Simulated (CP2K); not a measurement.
# LiBr (Cm) in CP2K: a series of runs

One crystal, LiBr, is run at these levels: PBE; tasks: single point.

All numbers are computed with CP2K 2026.2; they aren't measurements. Logs are shortened: lines on timing, memory, paths and dates and some standing lists are left out, and cuts for length are marked.

## Step 1: The cell of the first run

The typed cell holds 2 atoms: a = 3.890 Å, b = 3.890 Å, c = 3.890 Å, α = 60.00°, β = 60.00°, γ = 60.00°.

## Step 2: Single point, PBE (atoms moved at random, drawn with an rms of 0.02 Å)

File libr_scf.inp:

```
&GLOBAL
  PROJECT libr_scf
  RUN_TYPE ENERGY_FORCE
  PRINT_LEVEL LOW
&END GLOBAL
&FORCE_EVAL
  METHOD QS
  STRESS_TENSOR ANALYTICAL
  &DFT
    BASIS_SET_FILE_NAME BASIS_MOLOPT_UZH
    POTENTIAL_FILE_NAME POTENTIAL_UZH
    &MGRID
      CUTOFF 450
      REL_CUTOFF 60
      NGRIDS 5
    &END MGRID
    &QS
      METHOD GPW
      EPS_DEFAULT 1.0E-9
    &END QS
    &KPOINTS
      SCHEME MONKHORST-PACK 8 8 8
      GAMMA_CENTERED T
      SYMMETRY T
      SYMMETRY_BACKEND SPGLIB
    &END KPOINTS
    &SCF
      SCF_GUESS ATOMIC
      EPS_SCF 1.0E-6
      MAX_SCF 100
      ADDED_MOS 10
      CHOLESKY OFF
      EPS_EIGVAL 1.0E-7
      &DIAGONALIZATION ON
        ALGORITHM STANDARD
      &END DIAGONALIZATION
      &MIXING ON
        METHOD BROYDEN_MIXING
        ALPHA 0.4
        BETA 1.5
        NBUFFER 8
      &END MIXING
      &SMEAR ON
        METHOD FERMI_DIRAC
        ELECTRONIC_TEMPERATURE 580.23
      &END SMEAR
    &END SCF
    &XC
      &XC_FUNCTIONAL
        &GGA_X_PBE
        &END GGA_X_PBE
        &GGA_C_PBE
        &END GGA_C_PBE
      &END XC_FUNCTIONAL
    &END XC
    &PRINT
      &KPOINTS ON
      &END KPOINTS
      &MULLIKEN ON
      &END MULLIKEN
      &MO ON
        ENERGIES T
        OCCUPATION_NUMBERS T
        &EACH
          QS_SCF 0
        &END EACH
        ADD_LAST NUMERIC
      &END MO
      &E_DENSITY_CUBE ON
        STRIDE 1
      &END E_DENSITY_CUBE
      &V_HARTREE_CUBE ON
        STRIDE 1
      &END V_HARTREE_CUBE
      &ELF_CUBE ON
        STRIDE 1
      &END ELF_CUBE
    &END PRINT
  &END DFT
  &SUBSYS
    &CELL
      A 3.8900065353 0.0000000000 0.0000000000
      B 1.9450032677 3.3688444805 0.0000000000
      C 1.9450032677 1.1229481602 3.1761770359
      PERIODIC XYZ
    &END CELL
    &COORD
      Br  3.8744290042 2.2477121275 1.6060974417
      Li  -0.0058914149 0.0030600337 0.0154012824
    &END COORD
    &KIND Br
      BASIS_SET TZVP-MOLOPT-PBE-GTH-q7
      POTENTIAL GTH-PBE-q7
    &END KIND
    &KIND Li
      BASIS_SET TZVP-MOLOPT-PBE-GTH-q3
      POTENTIAL GTH-PBE-q3
    &END KIND
    &PRINT
      &ATOMIC_COORDINATES ON
      &END ATOMIC_COORDINATES
      &CELL ON
      &END CELL
    &END PRINT
  &END SUBSYS
  &PRINT
    &FORCES ON
    &END FORCES
    &STRESS_TENSOR ON
    &END STRESS_TENSOR
  &END PRINT
&END FORCE_EVAL
```

Potentials or basis: POTENTIAL_UZH Br GTH-PBE-q7, Li GTH-PBE-q3; TZVP-MOLOPT-PBE-GTH basis.

Command:

```sh
$ OMP_NUM_THREADS=1 cp2k.psmp -i libr_scf.inp -o libr_scf.out
```

libr_scf.out:

```text

 CP2K| version string:                                       CP2K version 2026.2
 CP2K| Input file name                                              libr_scf.inp

 GLOBAL| Force Environment number                                              1
 GLOBAL| Basis set file name                                    BASIS_MOLOPT_UZH
 GLOBAL| Potential file name                                       POTENTIAL_UZH
 GLOBAL| MM Potential file name                                     MM_POTENTIAL
 GLOBAL| Coordinate file name                                      __STD_INPUT__
 GLOBAL| Method name                                                        CP2K
 GLOBAL| Project name                                                   libr_scf
 GLOBAL| Run type                                                   ENERGY_FORCE
 GLOBAL| FFT library                                                       FFTW3
[... 6 lines left out ...]
 GLOBAL| Total number of message passing processes                             1
 GLOBAL| Number of threads for this process                                    1
 GLOBAL| CPU model name                                                  UNKNOWN

 CELL| Volume [angstrom^3]:                                            41.623251
 CELL| Vector a [angstrom]:       3.890     0.000     0.000   |a| =     3.890007
 CELL| Vector b [angstrom]:       1.945     3.369     0.000   |b| =     3.890007
 CELL| Vector c [angstrom]:       1.945     1.123     3.176   |c| =     3.890007
 CELL| Angle (b,c), alpha [degree]:                                    60.000000
 CELL| Angle (a,c), beta  [degree]:                                    60.000000
 CELL| Angle (a,b), gamma [degree]:                                    60.000000
 CELL| Numerically orthorhombic:                                              NO
 CELL| Periodicity                                                           XYZ

 CELL_REF| Volume [angstrom^3]:                                        41.623251
 CELL_REF| Vector a [angstrom     3.890     0.000     0.000   |a| =     3.890007
 CELL_REF| Vector b [angstrom     1.945     3.369     0.000   |b| =     3.890007
 CELL_REF| Vector c [angstrom     1.945     1.123     3.176   |c| =     3.890007
 CELL_REF| Angle (b,c), alpha [degree]:                                60.000000
 CELL_REF| Angle (a,c), beta  [degree]:                                60.000000
 CELL_REF| Angle (a,b), gamma [degree]:                                60.000000
 CELL_REF| Numerically orthorhombic:                                          NO
 CELL_REF| Periodicity                                                       XYZ
[... 12 lines left out ...]
                             - Atoms:                                          2
                             - Shell sets:                                     2
                             - Shells:                                        12
                             - Primitive Cartesian functions:                  9
                             - Cartesian basis functions:                     25
                             - Spherical basis functions:                     24

  Maximum angular momentum of- Orbital basis functions:                        2
                             - Local part of the GTH pseudopotential:          6
                             - Non-local part of the GTH pseudopotential:      4

 MODULE QUICKSTEP: ATOMIC COORDINATES IN ANGSTROM

   Atom Kind Element         X             Y             Z       Z(eff)     Mass
      1    1 Br   35      3.874429      2.247712      1.606097   7.0000  79.9040
      2    2 Li    3     -0.005891      0.003060      0.015401   3.0000   6.9410

 SCF PARAMETERS         Density guess:                                    ATOMIC
                        --------------------------------------------------------
                        max_scf:                                             100
[... 7 lines left out ...]
                        --------------------------------------------------------
                        level_shift [a.u.]:                             0.000000
                        added MOs                                        10    0
                        --------------------------------------------------------
                        Mixing method:                            BROYDEN_MIXING
[... 11 lines left out ...]
 *******************************************************************************
 BRILLOUIN| K-point scheme                                        Monkhorst-Pack
 BRILLOUIN| K-Point grid                                             8    8    8
 BRILLOUIN| Gamma-centered k-point mesh                                     ON
 BRILLOUIN| K-point symmetry accuracy                               0.100000E-05
 BRILLOUIN| K-Point point group symmetrization                                ON
 BRILLOUIN| Symmetry backend                                             SPGLIB
 BRILLOUIN| Symmetry reduction method                                    SPGLIB
 BRILLOUIN| Wavefunction type                                            COMPLEX
 BRILLOUIN| List of Kpoints [2 Pi/Bohr]                                      260
 BRILLOUIN| Number           Weight            X              Y              Z
 BRILLOUIN|     1           0.00391       -0.37500       -0.37500       -0.37500
 BRILLOUIN|     2           0.00391       -0.37500       -0.37500       -0.25000
 BRILLOUIN|     3           0.00391       -0.37500       -0.37500       -0.12500
 BRILLOUIN|     4           0.00391       -0.37500       -0.37500        0.00000
 BRILLOUIN|     5           0.00391       -0.37500       -0.37500        0.12500
 BRILLOUIN|     6           0.00391       -0.37500       -0.37500        0.25000
[... 32 lines left out ...]
 BRILLOUIN|    39           0.00391       -0.37500        0.12500        0.37500
 BRILLOUIN|    40           0.00391       -0.37500        0.12500        0.50000
 [... further k-points ...]
 *******************************************************************************

 Extrapolation method: initial_guess

 Number of electrons:                                                         10
 Number of occupied orbitals:                                                  5
 Number of molecular orbitals:                                                15

 Number of orbital functions:                                                 24
 Number of independent orbital functions:                                     24

 SCF WAVEFUNCTION OPTIMIZATION

  Step     Update method      Time    Convergence         Total energy    Change
  ------------------------------------------------------------------------------
     1 NoMix/Diag. 0.40E+00    1.2     0.68550955       -21.0429232883 -2.10E+01
     2 Broy./Diag. 0.40E+00    1.1     0.00577321       -20.8195809536  2.23E-01
     3 Broy./Diag. 0.40E+00    1.1     0.01909790       -20.9037566411 -8.42E-02
     4 Broy./Diag. 0.40E+00    1.1     0.00556709       -21.0134023283 -1.10E-01
     5 Broy./Diag. 0.40E+00    1.1     0.00123085       -21.0102800986  3.12E-03
     6 Broy./Diag. 0.40E+00    1.1     0.00058825       -21.0029262496  7.35E-03
     7 Broy./Diag. 0.40E+00    1.1     0.00046184       -21.0018340994  1.09E-03
     8 Broy./Diag. 0.40E+00    1.1     0.00042977       -21.0014333165  4.01E-04
     9 Broy./Diag. 0.40E+00    1.1     0.00007338       -21.0015749974 -1.42E-04
    10 Broy./Diag. 0.40E+00    1.1     0.00000846       -21.0015942435 -1.92E-05
    11 Broy./Diag. 0.40E+00    1.1     0.00001161       -21.0016199290 -2.57E-05
    12 Broy./Diag. 0.40E+00    1.1     0.00000043       -21.0016246593 -4.73E-06

  *** SCF run converged in    12 steps ***

  Electronic density on regular grids:         -9.9999999975        0.0000000025
  Core density on regular grids:                9.9999999849       -0.0000000151
  Total charge density on r-space grids:       -0.0000000126
  Total charge density g-space grids:          -0.0000000126

  Overlap energy of the core charge distribution:               0.00000000000001
  Self energy of the core charge distribution:                -33.97214032479733
  Core Hamiltonian energy:                                      6.53796503284050
  Hartree energy:                                              10.93213075057939
  Exchange-correlation energy:                                 -4.49958011795733
  Electronic entropic energy:                                  -0.00000000000000
  Fermi energy:                                                 0.11685168692639

  Total energy:                                               -21.00162465933476
  Total energy (extrapolated to T->0):                        -21.00162465933476

 MO| EIGENVALUES AND OCCUPATION NUMBERS FOR K POINT 1
 MO|
 MO|  Index      Eigenvalue [a.u.]        Eigenvalue [eV]             Occupation
 MO|      1              -1.610443             -43.822382               2.000000
 MO|      2              -0.453909             -12.351484               2.000000
 MO|      3              -0.069042              -1.878732               2.000000
 MO|      4               0.016720               0.454986               2.000000
 MO|      5               0.016725               0.455101               2.000000
 MO|      6               0.246436               6.705866               0.000000
 MO|      7               0.376579              10.247233               0.000000
 MO|      8               0.376585              10.247401               0.000000
 MO|      9               0.447364              12.173405               0.000000
 MO|     10               0.700880              19.071915               0.000000
 MO|     11               0.700889              19.072168               0.000000
 MO|     12               0.714108              19.431863               0.000000
 MO|     13               0.818111              22.261939               0.000000
[... 277 lines left out ...]
 MO|      5              -0.009975              -0.271428               2.000000
 MO|      6               0.302518               8.231936               0.000000
 MO|      7               0.378933              10.311300               0.000000
 MO|      8               0.429334              11.682772               0.000000
 MO|      9               0.438225              11.924698               0.000000
 MO|     10               0.694024              18.885341               0.000000
 MO|     11               0.738529              20.096391               0.000000
 MO|     12               0.755653              20.562360               0.000000
 MO|     13               0.803492              21.864138               0.000000
 MO|     14               0.878136              23.895292               0.000000
 MO|     15               0.997377              27.140011               0.000000
 MO| Sum:                                                              10.000000
 MO| E(Fermi):            0.116852 a.u.          3.179696 eV
 MO| Band gap:            0.312493 a.u.          8.503364 eV

 [... the levels of further k-points ...]

 The electron density is written in Cube    file format to the file:

 libr_scf-ELECTRON_DENSITY-1_0.cube

 !-----------------------------------------------------------------------------!
                     Mulliken Population Analysis

 #  Atom  Element  Kind  Atomic population                           Net charge
       1     Br       1          7.592206                             -0.592206
       2     Li       2          2.407794                              0.592206
 # Total charge                             10.000000                 -0.000000

 !-----------------------------------------------------------------------------!

               ----- ELF is computed on the real space grid -----

 ELF is written in Cube    file format to the file:

 libr_scf-ELF_S1-1_0.cube

 ENERGY| Total FORCE_EVAL ( QS ) energy [hartree]            -21.001624513456342

 FORCES| Atomic forces [hartree/bohr]
 FORCES|   Atom     x               y               z               |f|
 FORCES|      1  1.12943898E-04  1.43594492E-05 -2.97675929E-05   1.17680192E-04
 FORCES|      2 -1.12323562E-04 -1.50904152E-05  2.80299269E-05   1.16747505E-04
 FORCES| Sum     6.20336693E-07 -7.30965969E-07 -1.73766602E-06
 FORCES| Total atomic force                                       1.98459368E-06

 STRESS| Analytical stress tensor [bar]
 STRESS|                        x                   y                   z
 STRESS|      x        3.47568780826E+03   5.80085393512E+00  -6.08603041745E+00
 STRESS|      y        5.80085393512E+00   3.46504677299E+03  -7.10772041467E+00
 STRESS|      z       -6.08603041745E+00  -7.10772041467E+00   3.46969238479E+03
 STRESS| 1/3 Trace                                             3.47014232201E+03
 STRESS| Determinant                                           4.17865453315E+10

 STRESS| Eigenvectors and eigenvalues of the analytical stress tensor [bar]
 STRESS|                        1                   2                   3
 STRESS| Eigenvalues   3.45978036819E+03   3.46700815988E+03   3.48363843797E+03
 STRESS|      x          -0.098733309415      0.681246330008      0.725365543339
 STRESS|      y           0.836404338992     -0.338116745698      0.431398711163
 STRESS|      z           0.539147025705      0.649292310234     -0.536414001070
```

Run time: 17 s. Hardware: 1 thread of Arm Neoverse V1, shared host; peak memory 0.26 GiB.

Results:

- Free energy: -571.4833 eV
- Pressure: 0.3 GPa
- Largest force: 0.006 eV/Å
- Band gap on the k mesh: 4.86 eV, direct
- Mulliken charges: Br -0.59; Li +0.59 e

Forces on the atoms (eV/Å):
```
Br   0.006  0.001 -0.002
Li  -0.006 -0.001  0.001
```

Caveat: Mulliken charges move with the basis; the basis of atomic orbitals isn't converged, which shifts pressures, moduli and gaps.

## Step 3: Single point, PBE (atoms moved at random, drawn with an rms of 0.02 Å)

libr_scf.inp: that of step 2 with these lines changed.

```diff
@@ -12,3 +12,3 @@
     &MGRID
-      CUTOFF 450
+      CUTOFF 500
       REL_CUTOFF 60
@@ -17,3 +17,3 @@
     &QS
-      METHOD GPW
+      METHOD GAPW
       EPS_DEFAULT 1.0E-9
@@ -69,10 +69,7 @@
       &E_DENSITY_CUBE ON
-        STRIDE 1
+        STRIDE 2
       &END E_DENSITY_CUBE
       &V_HARTREE_CUBE ON
-        STRIDE 1
+        STRIDE 2
       &END V_HARTREE_CUBE
-      &ELF_CUBE ON
-        STRIDE 1
-      &END ELF_CUBE
     &END PRINT
@@ -93,2 +90,4 @@
       POTENTIAL GTH-PBE-q7
+      LEBEDEV_GRID 110
+      RADIAL_GRID 80
     &END KIND
@@ -97,2 +96,4 @@
       POTENTIAL GTH-PBE-q3
+      LEBEDEV_GRID 110
+      RADIAL_GRID 80
     &END KIND
```

Potentials or basis: POTENTIAL_UZH Br GTH-PBE-q7, Li GTH-PBE-q3; TZVP-MOLOPT-PBE-GTH basis.

Command:

```sh
$ OMP_NUM_THREADS=1 cp2k.psmp -i libr_scf.inp -o libr_scf.out
```

Wall time 19 s (1 thread of Arm Neoverse V1, shared host); peak memory 0.27 GiB.

It converged, with:

```
Free energy            : -571.4837 eV
Pressure               : 0.3 GPa
Largest force          : 0.006 eV/Å
Band gap on the k mesh : 4.86 eV, direct
Mulliken charges       : Br -0.59; Li +0.59 e
```

Forces in eV/Å, atoms in the order of the input:
```
Br   0.006  0.001 -0.002
Li  -0.006 -0.001  0.002
```

Levels at points of the mesh, in eV from the valence-band top:
```csv
k point,band 1,band 2,band 3,band 4,band 5,band 6,band 7,band 8,band 9,band 10
"(0.00, 0.00, 0.00)",-44.50,-13.43,0.00,0.00,0.00,4.86,14.19,14.19,14.19,16.76
"(0.00, 0.00, 0.50)",-44.50,-12.95,-2.88,-0.26,-0.26,6.09,9.17,9.17,11.74,18.02
"(0.00, 0.50, 0.00)",-44.50,-12.95,-2.88,-0.26,-0.26,6.09,9.17,9.17,11.74,18.02
"(0.00, 0.50, 0.50)",-44.50,-12.76,-2.88,-1.14,-1.14,6.24,11.90,13.46,13.47,15.05
"(0.50, 0.00, 0.00)",-44.50,-12.95,-2.88,-0.26,-0.26,6.09,9.17,9.17,11.74,18.02
"(0.50, 0.00, 0.50)",-44.50,-12.76,-2.88,-1.14,-1.14,6.24,11.90,13.46,13.47,15.05
"(0.50, 0.50, 0.00)",-44.50,-12.76,-2.88,-1.14,-1.14,6.24,11.90,13.46,13.47,15.05
"(0.50, 0.50, 0.50)",-44.50,-12.95,-2.88,-0.26,-0.26,6.09,9.17,9.17,11.74,18.02
```

Caveat: Mulliken charges move with the basis; the basis of atomic orbitals isn't converged, which shifts pressures, moduli and gaps.

## Step 4: Single point, PBE (atoms moved at random, drawn with an rms of 0.02 Å)

libr_scf.inp: that of step 3 with these lines changed.

```diff
@@ -17,3 +17,3 @@
     &QS
-      METHOD GAPW
+      METHOD GAPW_XC
       EPS_DEFAULT 1.0E-9
```

Command:

```sh
$ OMP_NUM_THREADS=1 cp2k.psmp -i libr_scf.inp -o libr_scf.out
```

It took 44 s on 1 thread of Arm Neoverse V1, shared host; peak memory 0.27 GiB.

It converged, with:

* Free energy: -571.4832 eV
* Pressure: 0.3 GPa
* Largest force: 0.006 eV/Å
* Band gap on the k mesh: 4.86 eV, direct
* Mulliken charges: Br -0.59; Li +0.59 e

Forces in eV/Å, atoms in the order of the input:
```
Br   0.006  0.001 -0.002
Li  -0.006 -0.001  0.002
```

Levels at points of the mesh, in eV from the valence-band top:
```
           k point  band 2  band 3  band 4  band 5  band 6  band 7  band 8  band 9
(0.00, 0.00, 0.00)  -13.43    0.00    0.00    0.00    4.86   14.19   14.19   14.19
(0.00, 0.00, 0.50)  -12.95   -2.88   -0.26   -0.26    6.09    9.17    9.17   11.74
(0.00, 0.50, 0.00)  -12.95   -2.88   -0.26   -0.26    6.09    9.17    9.17   11.74
(0.00, 0.50, 0.50)  -12.76   -2.88   -1.14   -1.14    6.24   11.90   13.46   13.47
(0.50, 0.00, 0.00)  -12.95   -2.88   -0.26   -0.26    6.09    9.17    9.17   11.74
(0.50, 0.00, 0.50)  -12.76   -2.88   -1.14   -1.14    6.24   11.90   13.46   13.47
(0.50, 0.50, 0.00)  -12.76   -2.88   -1.14   -1.14    6.24   11.90   13.46   13.47
(0.50, 0.50, 0.50)  -12.95   -2.88   -0.26   -0.26    6.09    9.17    9.17   11.74
```

Caveat: Mulliken charges move with the basis; the basis of atomic orbitals isn't converged, which shifts pressures, moduli and gaps.

## Step 5: The runs side by side

```tsv
quickstep method	CUTOFF of the grids	gap on the mesh (eV)	pressure (GPa)	largest force (eV/Å)
GPW	450 Ry	4.86	0.3	0.01
GAPW	500 Ry	4.86	0.3	0.01
GAPW_XC	500 Ry	4.86	0.3	0.01
```

Alike in all rows: task single point; level PBE; potentials or basis POTENTIAL_UZH Br GTH-PBE-q7, Li GTH-PBE-q3; TZVP-MOLOPT-PBE-GTH basis; no spin polarisation; cell atoms moved at random, drawn with an rms of 0.02 Å; k mesh 8 × 8 × 8; smearing fermi-dirac 0.05 eV.

Caveats: the basis of atomic orbitals isn't converged, which shifts pressures, moduli and gaps.

Absolute energies hang on the potentials; compare differences alone.
